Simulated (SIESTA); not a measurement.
HgTe under changes of volume

One of the cells (33.317 Å³/atom); the others are scaled copies at fixed shape and fractional positions:

```
Hg Te
1.0
     4.69381    0.00000    0.00000
    -2.34690    4.06496    0.00000
     0.00000    0.00000   10.47693
Hg Te
3 3
Direct
  0.00000 0.31168 0.33333
  0.31168 0.00000 0.66667
  0.68832 0.68832 0.00000
  0.00000 0.48628 0.83333
  0.48628 0.00000 0.16667
  0.51372 0.51372 0.50000
```

Measurements of this composition are mostly on another form, of space group No. 216.

- Program: SIESTA 5.4.2
- Functional: PBEsol
- Potentials or basis: PseudoDojo 0.4 standard (PBEsol files)
- Basis: DZP (energy shift 0.003 Ry; two zetas on semicore shells)
- Grid cutoff: 800 Ry
- Energy shift: 0.003 Ry
- k mesh: 7 × 7 × 3
- Occupations: fermi-dirac, width 0.05 eV
- Spin: no spin polarisation

| volume (Å³/atom) | energy over the lowest point (meV/atom) | pressure (GPa) | gap on the mesh (eV) | largest force (eV/Å) |
| --- | --- | --- | --- | --- |
| 30.704 | 0.29 | 0.6 | 0.84 | 0.906 |
| 31.357 | 0.00 | -0.5 | 0.81 | 0.724 |
| 32.010 | 3.83 | -1.4 | 0.77 | 0.549 |
| 33.317 | ? | ? | ? | ? |
| 33.970 | 34.86 | -3.6 | 0.69 | 0.127 |
| 34.623 | 50.62 | -4.1 | 0.67 | 0.113 |

Task: What does the run at 33.317 Å³/atom give?

Result: Energy over the lowest point 21.63 meV/atom; pressure -2.9 GPa; gap on the mesh 0.72 eV; largest force 0.270 eV/Å.

Worked out: A Birch-Murnaghan fit of order 3 (a polynomial in V^(-2/3)) to the other rows has its minimum at 31.06 Å³/atom with B0 = V·E''(V) = 49 GPa and B' = 4.7 at fixed shape and positions, which overstates the stiffness. It gives 21.61 meV/atom at 33.317 Å³/atom, against the run's 21.63, and -dE/dV = -2.9 GPa, against -2.9. A straight line through the other rows of the gap, of slope -1.43 eV per unit of ln V, gives 0.72 eV, against the run's 0.72.

Energies are extrapolated to zero smearing.

Caveats: short orbitals over semicore shells can move pressures by several GPa; the valence orbitals were made in a potential fitted to the semicore shell under them, which widens gaps by tenths of an eV or more; spin-orbit coupling is left out, which moves the levels of the heavy elements; an odd mesh through Γ misses points on the zone boundary, where band edges often lie; the basis of atomic orbitals isn't converged, which shifts pressures, moduli and gaps.

Timing: 6 timed runs behind this (PBEsol single point; inputs of 6 atoms) took 70 to 77 s of wall time each (median 73 s), on one thread of Arm Neoverse V1. Launch command of the longest: `siesta HgTe.fdf > HgTe.out 2>&1`. The hosts were shared with other jobs.
